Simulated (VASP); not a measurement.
# SiO2 (Quartz) (P3_121) in VASP: a series of runs, part 2 of 2

VASP 6.6.1.

## 4. Relaxation of shape and atoms at fixed volume, LDA (a relaxed cell with its volume scaled by 0.96)

The input, INCAR:

```
SYSTEM = SiO2
ALGO = Normal ; EDIFF = 1E-7
EDIFFG = -0.01 ; ENCUT = 600
GGA = CA ; IBRION = 2
ISIF = 4 ; ISMEAR = 0
KPAR = 4 ; LASPH = .TRUE.
LCHARG = .FALSE. ; LREAL = .FALSE.
LWAVE = .FALSE. ; NELM = 80
NSW = 40 ; PREC = Accurate
SIGMA = 0.03
```

The input, KPOINTS:

```
k-points
0
G
  6 6 5
  0 0 0
```

The input, POSCAR:

```
SiO2                                    
1.0
    4.7973468590     -0.0000000000      0.0000000000
   -2.3986734295      4.1546242507      0.0000000000
    0.0000000000     -0.0000000000      5.2931155139
  Si              O             
     3     6
Direct
     0.5361353412048434    0.0000000000000000    0.3333333332999970
     1.0000000000000000    0.5361353412048434    0.6666666667000030
     0.4638646587951565    0.4638646587951565    0.0000000000000000
     0.1336898829254788    0.4110253287433281    0.8885982588750425
     0.5889746712566718    0.7226645541821508    0.2219315921750394
     0.2773354458178492    0.8663101170745212    0.5552649255750455
     0.4110253287433281    0.1336898829254788    0.1114017411249576
     0.7226645541821508    0.5889746712566718    0.7780684078249605
     0.8663101170745212    0.2773354458178492    0.4447350744249547
```

Potentials or basis: VASP PAW LDA potentials, release 64 (Si, O).

Command:

```sh
cat potpaw_LDA.64/Si/POTCAR potpaw_LDA.64/O/POTCAR > POTCAR
mpirun -np 4 vasp_std > vasp.out
```

OUTCAR:

```text
SYSTEM = SiO2
   EDIFF = 1E-7
   EDIFFG = -0.01
   ENCUT = 600
   GGA = CA
   IBRION = 2
   ISIF = 4
   ISMEAR = 0
   LASPH = .TRUE.
   LREAL = .FALSE.
   NELM = 80
   NSW = 40
   PREC = Accurate

 ion  position               nearest neighbor table
   1  0.536  0.000  0.333-   5 1.59   9 1.59   7 1.59   6 1.59   3 2.99   3 2.99   2 2.99   2 2.99

   2  0.000  0.536  0.667-   8 1.59   6 1.59   4 1.59   9 1.59   3 2.99   3 2.99   1 2.99   1 2.99

   3  0.464  0.464  0.000-   4 1.59   7 1.59   8 1.59   5 1.59   2 2.99   2 2.99   1 2.99   1 2.99

   4  0.134  0.411  0.889-   3 1.59   2 1.59
   5  0.589  0.723  0.222-   1 1.59   3 1.59
   6  0.277  0.866  0.555-   2 1.59   1 1.59
   7  0.411  0.134  0.111-   3 1.59   1 1.59
   8  0.723  0.589  0.778-   2 1.59   3 1.59
   9  0.866  0.277  0.445-   1 1.59   2 1.59

  LATTYP: Found a hexagonal cell.
[... 421 lines left out ...]
 Free energy of the ion-electron system (eV)
  ---------------------------------------------------
  ext. energy  EPLUGINS =         0.00000000
  ---------------------------------------------------
  free energy    TOTEN  =       -77.90009218 eV

  energy without entropy =      -77.90009218  energy(sigma->0) =      -77.90009218

 E-fermi :   1.6214     XC(G=0): -10.2117

 val. band max:        1.4343702017   @ k =   0.3333   0.3333   0.0000
 cond. band min:       7.4004403463   @ k =   0.0000   0.0000   0.0000
 fundamental gap:      5.9660701446
 Fermi energy:         1.6213558540

 k-point     1 :       0.0000    0.0000    0.0000
  band No.  band energies     occupation
      1     -17.8598      2.00000
      2     -16.1914      2.00000
      3     -16.1914      2.00000
      4     -15.4727      2.00000
      5     -15.4727      2.00000
      6     -15.4252      2.00000
[... 757 lines left out ...]
     28      11.1719      0.00000
     29      11.5177      0.00000

 [... further k-points ...]
[... 5 lines left out ...]
  --------------------------------------------------------------------------------------
  -------------------------------------------------------------------------------------
  Total        1.1249021      1.1249021      1.0155327      0.0000000      0.0000000      0.0000000
  in kB       17.0836653     17.0836653     15.4226946      0.0000000      0.0000000      0.0000000
  external PRESSURE =      16.5300084 kB  Pullay stress =       0.0000000 kB
[... 24 lines left out ...]
  FREE ENERGIE OF THE ION-ELECTRON SYSTEM (eV)
  ---------------------------------------------------
  free  energy   TOTEN  =       -77.9000921775 eV

  energy  without entropy=      -77.9000921775  energy(sigma->0) =      -77.90009218

 reached required accuracy - stopping structural energy minimisation
```

OSZICAR:

```text
N       E                     dE             d eps       ncg     rms          rms(c)
DAV:   1     0.315469914900E+03    0.31547E+03   -0.28101E+04  1574   0.173E+03
DAV:   2    -0.685874632222E+02   -0.38406E+03   -0.37560E+03  2095   0.356E+02
[... 144 lines left out ...]
       N       E                     dE             d eps       ncg     rms          rms(c)
DAV:   1    -0.779000901735E+02   -0.44873E-05   -0.14698E-03  1566   0.271E-01    0.165E-02
DAV:   2    -0.779000929280E+02   -0.27544E-05   -0.36514E-05  1836   0.395E-02    0.479E-03
DAV:   3    -0.779000923617E+02    0.56623E-06   -0.59179E-07  1836   0.677E-03    0.270E-03
DAV:   4    -0.779000921652E+02    0.19655E-06   -0.76909E-07  1806   0.685E-03    0.517E-04
DAV:   5    -0.779000921775E+02   -0.12329E-07   -0.15034E-07  1063   0.278E-03
  16 F= -.77900092E+02 E0= -.77900092E+02  d E =-.209307E-04
```

CONTCAR:

```text
SiO2
   1.00000000000000
     4.7868071984208136    0.0000000000000000   -0.0000000000000000
    -2.3934035992104068    4.1454966369029247    0.0000000000000000
    -0.0000000000000000    0.0000000000000000    5.3164500897809583
  Si              O
     3     6
Direct
     0.5422221663175685    0.0000000000000000    0.3333333332999970
     0.9999999999999986    0.5422221663175654    0.6666666667000030
     0.4577778336824330    0.4577778336824345    0.0000000000000000
     0.1204363399411232    0.4073186944111739    0.8957753077867887
     0.5926813055888321    0.7131176455299546    0.2291086410867856
     0.2868823544700447    0.8795636600588720    0.5624419744867917
     0.4073186944111730    0.1204363399411283    0.1042246922132114
     0.7131176455299495    0.5926813055888265    0.7708913589132143
     0.8795636600588778    0.2868823544700456    0.4375580255132084

  0.00000000E+00  0.00000000E+00  0.00000000E+00
  0.00000000E+00  0.00000000E+00  0.00000000E+00
  0.00000000E+00  0.00000000E+00  0.00000000E+00
  0.00000000E+00  0.00000000E+00  0.00000000E+00
  0.00000000E+00  0.00000000E+00  0.00000000E+00
  0.00000000E+00  0.00000000E+00  0.00000000E+00
  0.00000000E+00  0.00000000E+00  0.00000000E+00
  0.00000000E+00  0.00000000E+00  0.00000000E+00
  0.00000000E+00  0.00000000E+00  0.00000000E+00
```

Run time: 4.4 min. Hardware: 4 MPI ranks of AMD EPYC 7R13 (Zen 3), shared host; peak memory 0.22 GiB.

Results:

| Item | Value |
| --- | --- |
| Free energy | -77.9001 eV |
| Energy gained by relaxing | 11.0 meV/atom |
| Ionic steps | 16 |
| Pressure after relaxing | 1.7 GPa |
| Largest force after relaxing | 0.008 eV/Å |
| Band gap on the k mesh | 5.97 eV, indirect (least direct gap 6.21 eV) |

Forces on the atoms (eV/Å):
```
Si  -0.005  0.000  0.000
Si   0.003 -0.005  0.000
Si   0.003  0.005  0.000
O   -0.008 -0.001  0.001
O    0.005 -0.007  0.001
O    0.003  0.008  0.001
O    0.003 -0.008 -0.001
O   -0.008  0.001 -0.001
O    0.005  0.007 -0.001
```

The path:
```
step  energy change (eV)  largest force (eV/Å)  pressure (GPa)
   1              0.0000                0.5258            8.98
   2             -0.0590                0.2552            5.89
   3             -0.0752                0.2095            3.19
   4             -0.0846                0.2845            2.63
   5             -0.0852                0.3530            2.43
   6             -0.0886                0.3019            2.29
   7             -0.0956                0.1528            1.86
   8             -0.0959                0.1587            1.01
   9             -0.0980                0.0449            1.42
  10             -0.0982                0.0421            1.44
  11             -0.0985                0.0340            1.49
  12             -0.0989                0.0198            1.59
  13             -0.0987                0.0409            1.80
  14             -0.0990                0.0155            1.66
  15             -0.0990                0.0172            1.65
  16             -0.0990                0.0085            1.65
```

Final structure:
```
Si O
1.0
     4.78681    0.00000    0.00000
    -2.39340    4.14550    0.00000
     0.00000    0.00000    5.31645
Si O
3 6
Direct
  0.54222 0.00000 0.33333
  0.00000 0.54222 0.66667
  0.45778 0.45778 0.00000
  0.12044 0.40732 0.89578
  0.59268 0.71312 0.22911
  0.28688 0.87956 0.56244
  0.40732 0.12044 0.10422
  0.71312 0.59268 0.77089
  0.87956 0.28688 0.43756
```

Caveat: an odd mesh through Γ misses points on the zone boundary, where band edges often lie.

## 5. The runs side by side

```csv
task,cell,gap on the mesh (eV),pressure (GPa),largest force (eV/Å)
relaxation of cell and atoms,relaxed,5.83,0.0,-
relaxation of shape and atoms at fixed volume,atoms relaxed at fixed volume from: a relaxed cell with its volume scaled by 0.94,6.04,2.6,0.01
relaxation of shape and atoms at fixed volume,atoms relaxed at fixed volume from: a relaxed cell with its volume scaled by 0.96,5.97,1.7,0.01
```

Alike in all rows: level LDA; potentials or basis VASP PAW LDA potentials, release 64 (Si, O); no spin polarisation; k mesh 6 × 6 × 5; cutoff (eV) 600; smearing gaussian 0.03 eV.

Caveats: an odd mesh through Γ misses points on the zone boundary, where band edges often lie.

Total energies depend on the potentials used, so only differences within one code and one set of settings carry meaning.
